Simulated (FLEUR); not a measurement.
# HfN (Fm-3m) in FLEUR: notebook

The runs below take HfN through band structure, equation of state, with SCAN.

All numbers are computed with FLEUR MaX-R8.1 (later development tree); they aren't measurements. Logs are shortened: lines on timing, memory, paths and dates and some standing lists are left out, and cuts for length are marked.

### 1 Starting point

It takes space group Fm-3m (No. 225, cubic). The conventional cell has a = 4.512 Å, b = 4.512 Å, c = 4.512 Å, α = 90.00°, β = 90.00°, γ = 90.00°. Hf (site symmetry m-3m) has 6 N at 2.26 Å as nearest neighbours. N (site symmetry m-3m) is surrounded by 6 Hf at 2.26 Å.

### 2 Band structure, SCAN

Contents of inp.xml:

```xml
<?xml version="1.0" encoding="UTF-8" standalone="no"?>
<fleurInput fleurInputVersion="0.39">
   <comment>
      HfN                                                                                                 
   </comment>
   <calculationSetup>
      <cutoffs Kmax="4.77" Gmax="14.8" GmaxXC="14.8" numbands="0"/>
      <scfLoop itmax="80" minDistance="0.0001" maxIterBroyd="30" imix="Anderson" alpha="0.05" precondParam="0.0" spinf="2.0" sdNocoIR="T"/>
      <coreElectrons ctail="F" frcor="F" kcrel="0" coretail_lmax="0"/>
      <xcFunctional name="LibXC" relativisticCorrections="F">
         <LibXCName exchange="mgga_x_scan" correlation="mgga_c_scan"/>
         <AuxGGA exchange="117" correlation="130"/>
      </xcFunctional>
      <magnetism jspins="1"/>
      <soc l_soc="F" theta="0.0" phi="0.0" spav="F"/>
      <expertModes spex="0" secvar="F"/>
      <geometryOptimization l_f="F" forcealpha="1.0" forcemix="BFGS" epsdisp="0.00001" epsforce="0.00001"/>
      <ldaU l_linMix="F" mixParam="0.05" spinf="1.0"/>
   </calculationSetup>
   <cell>
      <bzIntegration valenceElectrons="31.0" mode="hist" fermiSmearingEnergy="0.00183747">
         <kPointListSelection listName="default-1"/>
         <!-- k-points included here -->
         <xi:include xmlns:xi="http://www.w3.org/2001/XInclude" href="kpts.xml"> </xi:include>
      </bzIntegration>
      <!-- symmetry operations included here -->
[... 32 lines left out ...]
            <stateOccupation state="(2p3/2)" spinUp="1.000000" spinDown="1.000000"/>
         </electronConfig>
         <energyParameters s="2" p="2" d="3" f="4"/>
         <lo type="SCLO" l="0" n="2" eDeriv="2"/>
         <lo type="SCLO" l="1" n="2" eDeriv="2"/>
         <lo type="SCLO" l="2" n="3" eDeriv="2"/>
      </species>
   </atomSpecies>
   <atomGroups>
      <atomGroup species="Hafnium (Hf)">
         <relPos label="                   1">.0000000000 .0000000000 .0000000000</relPos>
         <force calculate="T" relaxXYZ="TTT"/>
      </atomGroup>
      <atomGroup species="Nitrogen (N)">
         <relPos label="                   2">1.000/2.000 1.000/2.000 1.000/2.000</relPos>
         <force calculate="T" relaxXYZ="TTT"/>
      </atomGroup>
   </atomGroups>
   <output dos="F" band="F" slice="F">
      <checks vchk="F" cdinf="F"/>
      <bandDOS minEnergy="-.5*Htr" maxEnergy="0.5*Htr" sigma="0.015" storeEVData="T"/>
      <vacuumDOS vacdos="F" integ="F" star="F" nstars="0" locx1="0.0" locy1="0.0" locx2="0.0" locy2="0.0" nstm="0" tworkf="0.0"/>
      <unfoldingBand unfoldBand="F" supercellX="1" supercellY="1" supercellZ="1"/>
      <plotting iplot="0" polar="F">
         <plot TwoD="T" vec1="  1.0  0.0  0.0" vec2="  0.0  1.0  0.0" vec3="  0.0  0.0  1.0" zero="  0.0  0.0  0.0" file="plot"/>
      </plotting>
      <chargeDensitySlicing numkpt="0" minEigenval="0.0" maxEigenval="0.0" nnne="0" pallst="F"/>
      <specialOutput eonly="F"/>
      <moessbauerParams electricFieldGradient="T" isomerShift="T" coreHyperfine="T" valenceHyperfine="T"/>
      <magneticCircularDichroism mcd="F" energyLo="-10.0" energyUp="0.0"/>
   </output>
  <!-- We include the file relax.xml here to enable relaxations (see documentation) -->
  <xi:include xmlns:xi="http://www.w3.org/2001/XInclude" href="relax.xml"> <xi:fallback/> </xi:include>
</fleurInput>
```

Contents of crystal.txt:

```
HfN
&input cartesian=F /
0.0000000000  2.2560000000  2.2560000000
2.2560000000  0.0000000000  2.2560000000
2.2560000000  2.2560000000  0.0000000000
1.8897261246
1.0 1.0 1.0

2
72 0.0000000000  0.0000000000  0.0000000000
7 0.5000000000  0.5000000000  0.5000000000

&kpt div1=10 div2=10 div3=10 gamma=T /
```

Contents of inp.xml (bands):

```
<?xml version="1.0" encoding="UTF-8" standalone="no"?>
<fleurInput fleurInputVersion="0.39">
   <comment>
      HfN                                                                                                 
   </comment>
   <calculationSetup>
      <cutoffs Kmax="4.77" Gmax="14.8" GmaxXC="14.8" numbands="0"/>
      <scfLoop itmax="80" minDistance="0.0001" maxIterBroyd="30" imix="Anderson" alpha="0.05" precondParam="0.0" spinf="2.0" sdNocoIR="T"/>
      <coreElectrons ctail="F" frcor="F" kcrel="0" coretail_lmax="0"/>
      <xcFunctional name="LibXC" relativisticCorrections="F">
         <LibXCName exchange="mgga_x_scan" correlation="mgga_c_scan"/>
         <AuxGGA exchange="117" correlation="130"/>
      </xcFunctional>
      <magnetism jspins="1"/>
      <soc l_soc="F" theta="0.0" phi="0.0" spav="F"/>
      <expertModes spex="0" secvar="F"/>
      <geometryOptimization l_f="F" forcealpha="1.0" forcemix="BFGS" epsdisp="0.00001" epsforce="0.00001"/>
      <ldaU l_linMix="F" mixParam="0.05" spinf="1.0"/>
   </calculationSetup>
   <cell>
      <bzIntegration valenceElectrons="31.0" mode="hist" fermiSmearingEnergy="0.00183747">
         <kPointListSelection listName="path-1"/>
         <!-- k-points included here -->
         <xi:include xmlns:xi="http://www.w3.org/2001/XInclude" href="kpts.xml"> </xi:include>
      </bzIntegration>
      <!-- symmetry operations included here -->
[... 33 lines left out ...]
         </electronConfig>
         <energyParameters s="2" p="2" d="3" f="4"/>
         <lo type="SCLO" l="0" n="2" eDeriv="2"/>
         <lo type="SCLO" l="1" n="2" eDeriv="2"/>
         <lo type="SCLO" l="2" n="3" eDeriv="2"/>
      </species>
   </atomSpecies>
   <atomGroups>
      <atomGroup species="Hafnium (Hf)">
         <relPos label="                   1">.0000000000 .0000000000 .0000000000</relPos>
         <force calculate="T" relaxXYZ="TTT"/>
      </atomGroup>
      <atomGroup species="Nitrogen (N)">
         <relPos label="                   2">1.000/2.000 1.000/2.000 1.000/2.000</relPos>
         <force calculate="T" relaxXYZ="TTT"/>
      </atomGroup>
   </atomGroups>
   <output dos="F" band="T" slice="F">
      <checks vchk="F" cdinf="F"/>
      <bandDOS minEnergy="-.5*Htr" maxEnergy="0.5*Htr" sigma="0.015" storeEVData="T"/>
      <vacuumDOS vacdos="F" integ="F" star="F" nstars="0" locx1="0.0" locy1="0.0" locx2="0.0" locy2="0.0" nstm="0" tworkf="0.0"/>
      <unfoldingBand unfoldBand="F" supercellX="1" supercellY="1" supercellZ="1"/>
      <plotting iplot="0" polar="F">
         <plot TwoD="T" vec1="  1.0  0.0  0.0" vec2="  0.0  1.0  0.0" vec3="  0.0  0.0  1.0" zero="  0.0  0.0  0.0" file="plot"/>
      </plotting>
      <chargeDensitySlicing numkpt="0" minEigenval="0.0" maxEigenval="0.0" nnne="0" pallst="F"/>
      <specialOutput eonly="F"/>
      <moessbauerParams electricFieldGradient="T" isomerShift="T" coreHyperfine="T" valenceHyperfine="T"/>
      <magneticCircularDichroism mcd="F" energyLo="-10.0" energyUp="0.0"/>
   </output>
  <!-- We include the file relax.xml here to enable relaxations (see documentation) -->
  <xi:include xmlns:xi="http://www.w3.org/2001/XInclude" href="relax.xml"> <xi:fallback/> </xi:include>
</fleurInput>
```

Potentials or basis: all-electron, FLAPW.

The run is started by

```sh
$ inpgen -f crystal.txt -profile fastHighL
$ # inp.xml edited to the form shown
$ fleur_MPI
$ fleur_MPI   # second run, on inp.xml (bands)
```

What it wrote:

```text
Welcome to FLEUR        (www.flapw.de)
      MaX-Release 8.1          (www.max-centre.eu)
 func_ids         267         263         267         263
 MetaGGA potential functional detected - V_tau will be computed
 Auxiliary Potential for radial basis: exchange=         117  correlation=         130
The functional 'SCAN exchange of Sun, Ruzsinszky, and Perdew' is an exchange functional, it belongs to the 'MGGA' family and is defined in the reference(s):
[1] J. Sun, A. Ruzsinszky, and J. P. Perdew.,  Phys. Rev. Lett. 115, 036402 (2015)
The functional 'SCAN correlation of Sun, Ruzsinszky, and Perdew' is a correlation functional, it belongs to the 'MGGA' family and is defined in the reference(s):
[1] J. Sun, A. Ruzsinszky, and J. P. Perdew.,  Phys. Rev. Lett. 115, 036402 (2015)
 Using same functional for VXC and EXC

 ========== k-point set info ==========
 Selected k-point list: default-1
 k-point list type: mesh
 10 x 10 x 10
 Number of k points: 47

 ------------Calculation Setup---------------------------
 Number of MPI-tasks      :            1
 Number of PE/node        :            1
 Number of OMP-threads    :            1
 Most efficient MPI parallelization for:
           1          47
 Additional eigenvalue parallelization possible
 Number of basis functions:          352
 Approximate size of matrices (H+S) per k-point:         0.002 GB
 --------------------------------------------------------
The functional 'Hammer, Hansen, and Norskov' is an exchange functional, it belongs to the 'GGA' family and is defined in the reference(s):
[1] B. Hammer, L. B. Hansen, and J. K. Nørskov.,  Phys. Rev. B 59, 7413 (1999)
The functional 'Perdew, Burke & Ernzerhof' is a correlation functional, it belongs to the 'GGA' family and is defined in the reference(s):
[1] J. P. Perdew, K. Burke, and M. Ernzerhof.,  Phys. Rev. Lett. 77, 3865 (1996)
[2] J. P. Perdew, K. Burke, and M. Ernzerhof.,  Phys. Rev. Lett. 78, 1396 (1997)
 Using same functional for VXC and EXC
 Using auxiliary GGA potential for the first iteration of MetaGGA calculation.
 Reset of history
 Reset of history
 Iteration:     1   Distance:      52.12310030 me/bohr^3
The functional 'Hammer, Hansen, and Norskov' is an exchange functional, it belongs to the 'GGA' family and is defined in the reference(s):
[1] B. Hammer, L. B. Hansen, and J. K. Nørskov.,  Phys. Rev. B 59, 7413 (1999)
The functional 'Perdew, Burke & Ernzerhof' is a correlation functional, it belongs to the 'GGA' family and is defined in the reference(s):
[1] J. P. Perdew, K. Burke, and M. Ernzerhof.,  Phys. Rev. Lett. 77, 3865 (1996)
[2] J. P. Perdew, K. Burke, and M. Ernzerhof.,  Phys. Rev. Lett. 78, 1396 (1997)
 Using same functional for VXC and EXC
 Iteration:     2   Distance:      47.37102770 me/bohr^3
The functional 'Hammer, Hansen, and Norskov' is an exchange functional, it belongs to the 'GGA' family and is defined in the reference(s):
[1] B. Hammer, L. B. Hansen, and J. K. Nørskov.,  Phys. Rev. B 59, 7413 (1999)
The functional 'Perdew, Burke & Ernzerhof' is a correlation functional, it belongs to the 'GGA' family and is defined in the reference(s):
[1] J. P. Perdew, K. Burke, and M. Ernzerhof.,  Phys. Rev. Lett. 77, 3865 (1996)
[2] J. P. Perdew, K. Burke, and M. Ernzerhof.,  Phys. Rev. Lett. 78, 1396 (1997)
 Using same functional for VXC and EXC
 Iteration:     3   Distance:      44.30244849 me/bohr^3
The functional 'Hammer, Hansen, and Norskov' is an exchange functional, it belongs to the 'GGA' family and is defined in the reference(s):
[1] B. Hammer, L. B. Hansen, and J. K. Nørskov.,  Phys. Rev. B 59, 7413 (1999)
The functional 'Perdew, Burke & Ernzerhof' is a correlation functional, it belongs to the 'GGA' family and is defined in the reference(s):
[1] J. P. Perdew, K. Burke, and M. Ernzerhof.,  Phys. Rev. Lett. 77, 3865 (1996)
[2] J. P. Perdew, K. Burke, and M. Ernzerhof.,  Phys. Rev. Lett. 78, 1396 (1997)
 Using same functional for VXC and EXC
 Iteration:     4   Distance:      23.97105573 me/bohr^3
The functional 'Hammer, Hansen, and Norskov' is an exchange functional, it belongs to the 'GGA' family and is defined in the reference(s):
[1] B. Hammer, L. B. Hansen, and J. K. Nørskov.,  Phys. Rev. B 59, 7413 (1999)
The functional 'Perdew, Burke & Ernzerhof' is a correlation functional, it belongs to the 'GGA' family and is defined in the reference(s):
[1] J. P. Perdew, K. Burke, and M. Ernzerhof.,  Phys. Rev. Lett. 77, 3865 (1996)
[2] J. P. Perdew, K. Burke, and M. Ernzerhof.,  Phys. Rev. Lett. 78, 1396 (1997)
 Using same functional for VXC and EXC
 Iteration:     5   Distance:      13.91282662 me/bohr^3
The functional 'Hammer, Hansen, and Norskov' is an exchange functional, it belongs to the 'GGA' family and is defined in the reference(s):
[1] B. Hammer, L. B. Hansen, and J. K. Nørskov.,  Phys. Rev. B 59, 7413 (1999)
The functional 'Perdew, Burke & Ernzerhof' is a correlation functional, it belongs to the 'GGA' family and is defined in the reference(s):
[1] J. P. Perdew, K. Burke, and M. Ernzerhof.,  Phys. Rev. Lett. 77, 3865 (1996)
[2] J. P. Perdew, K. Burke, and M. Ernzerhof.,  Phys. Rev. Lett. 78, 1396 (1997)
 Using same functional for VXC and EXC
 Iteration:     6   Distance:       4.98313555 me/bohr^3
The functional 'Hammer, Hansen, and Norskov' is an exchange functional, it belongs to the 'GGA' family and is defined in the reference(s):
[1] B. Hammer, L. B. Hansen, and J. K. Nørskov.,  Phys. Rev. B 59, 7413 (1999)
The functional 'Perdew, Burke & Ernzerhof' is a correlation functional, it belongs to the 'GGA' family and is defined in the reference(s):
[1] J. P. Perdew, K. Burke, and M. Ernzerhof.,  Phys. Rev. Lett. 77, 3865 (1996)
[2] J. P. Perdew, K. Burke, and M. Ernzerhof.,  Phys. Rev. Lett. 78, 1396 (1997)
 Using same functional for VXC and EXC
[... 33 lines left out ...]
[2] J. P. Perdew, K. Burke, and M. Ernzerhof.,  Phys. Rev. Lett. 78, 1396 (1997)
 Using same functional for VXC and EXC
 Iteration:    12   Distance:       0.01006049 me/bohr^3
The functional 'Hammer, Hansen, and Norskov' is an exchange functional, it belongs to the 'GGA' family and is defined in the reference(s):
[1] B. Hammer, L. B. Hansen, and J. K. Nørskov.,  Phys. Rev. B 59, 7413 (1999)
The functional 'Perdew, Burke & Ernzerhof' is a correlation functional, it belongs to the 'GGA' family and is defined in the reference(s):
[1] J. P. Perdew, K. Burke, and M. Ernzerhof.,  Phys. Rev. Lett. 77, 3865 (1996)
[2] J. P. Perdew, K. Burke, and M. Ernzerhof.,  Phys. Rev. Lett. 78, 1396 (1997)
 Using same functional for VXC and EXC
 Iteration:    13   Distance:       0.00225012 me/bohr^3
The functional 'Hammer, Hansen, and Norskov' is an exchange functional, it belongs to the 'GGA' family and is defined in the reference(s):
[1] B. Hammer, L. B. Hansen, and J. K. Nørskov.,  Phys. Rev. B 59, 7413 (1999)
The functional 'Perdew, Burke & Ernzerhof' is a correlation functional, it belongs to the 'GGA' family and is defined in the reference(s):
[1] J. P. Perdew, K. Burke, and M. Ernzerhof.,  Phys. Rev. Lett. 77, 3865 (1996)
[2] J. P. Perdew, K. Burke, and M. Ernzerhof.,  Phys. Rev. Lett. 78, 1396 (1997)
 Using same functional for VXC and EXC
 Iteration:    14   Distance:       0.00050154 me/bohr^3
The functional 'Hammer, Hansen, and Norskov' is an exchange functional, it belongs to the 'GGA' family and is defined in the reference(s):
[1] B. Hammer, L. B. Hansen, and J. K. Nørskov.,  Phys. Rev. B 59, 7413 (1999)
The functional 'Perdew, Burke & Ernzerhof' is a correlation functional, it belongs to the 'GGA' family and is defined in the reference(s):
[1] J. P. Perdew, K. Burke, and M. Ernzerhof.,  Phys. Rev. Lett. 77, 3865 (1996)
[2] J. P. Perdew, K. Burke, and M. Ernzerhof.,  Phys. Rev. Lett. 78, 1396 (1997)
 Using same functional for VXC and EXC
 Iteration:    15   Distance:       0.00024681 me/bohr^3
The functional 'Hammer, Hansen, and Norskov' is an exchange functional, it belongs to the 'GGA' family and is defined in the reference(s):
[1] B. Hammer, L. B. Hansen, and J. K. Nørskov.,  Phys. Rev. B 59, 7413 (1999)
The functional 'Perdew, Burke & Ernzerhof' is a correlation functional, it belongs to the 'GGA' family and is defined in the reference(s):
[1] J. P. Perdew, K. Burke, and M. Ernzerhof.,  Phys. Rev. Lett. 77, 3865 (1996)
[2] J. P. Perdew, K. Burke, and M. Ernzerhof.,  Phys. Rev. Lett. 78, 1396 (1997)
 Using same functional for VXC and EXC
 Iteration:    16   Distance:       0.00001520 me/bohr^3

 ********************************************************************
 Run finished successfully
 Stop message:
   all done
 ********************************************************************
```

Run time: 39 s. Hardware: 1 thread of Intel Xeon 6975P-C (Granite Rapids), shared host; peak memory 0.08 GiB.

What came out:

- Free energy: -412316.2007 eV
- Band gap along the path: none (metal or under the smearing width)
- Valence electrons inside the program's atomic spheres: Hf 23.72; N 3.71 (radii Hf 2.44, N 1.51 bohr)

Levels at the corners of the path, in eV from the Fermi level:
```tsv
point	band 11	band 12	band 13	band 14	band 15	band 16	band 17	band 18	band 19	band 20
Γ	-13.24	-13.24	-3.30	-3.30	-3.30	-0.41	-0.41	-0.41	1.84	2.00
X	-13.27	-13.27	-5.85	-4.02	-4.02	-3.97	4.17	5.57	5.57	5.74
W	-13.27	-13.21	-6.60	-5.88	-5.88	1.12	1.12	5.59	5.66	6.32
K	-13.26	-13.23	-6.76	-5.95	-5.36	-0.92	3.96	4.50	6.15	6.81
Γ	-13.24	-13.24	-3.30	-3.30	-3.30	-0.41	-0.41	-0.41	1.84	2.00
L	-13.23	-13.10	-9.42	-6.67	-6.67	3.34	3.75	3.75	4.64	9.11
U	-13.26	-13.23	-6.76	-5.95	-5.36	-0.92	3.96	4.50	6.15	6.81
W	-13.27	-13.21	-6.60	-5.88	-5.88	1.12	1.12	5.59	5.66	6.32
L	-13.23	-13.10	-9.42	-6.67	-6.67	3.34	3.75	3.75	4.64	9.11
K	-13.26	-13.23	-6.76	-5.95	-5.36	-0.92	3.96	4.50	6.15	6.81
U	-13.26	-13.23	-6.76	-5.95	-5.36	-0.92	3.96	4.50	6.15	6.81
X	-13.27	-13.27	-5.85	-4.02	-4.02	-3.97	4.17	5.57	5.57	5.74
```

Core levels (eV from the Fermi level):
| atom | levels |
| --- | --- |
| 1 Hf | 1s1/2 -65199.7, 2s1/2 -11139.6, 2p1/2 -10637.1, 2p3/2 -9445.2, 3s1/2 -2534.8, 3p1/2 -2312.4, 3p3/2 -2056.9, 4s1/2 -507.2, 3d3/2 -1681.4, 3d5/2 -1625.7, 4p1/2 -416.2, 4p3/2 -357.7, 4d3/2 -208.3, 4d5/2 -197.6 |
| 2 N | 1s1/2 -378.0 |

Caveat: the meta-GGA is that of a development version, with a GGA for the radial functions and cores and without core tails; spin-orbit coupling is left out, which moves the levels of the heavy elements.

(Part 1 of 2 ends here.)
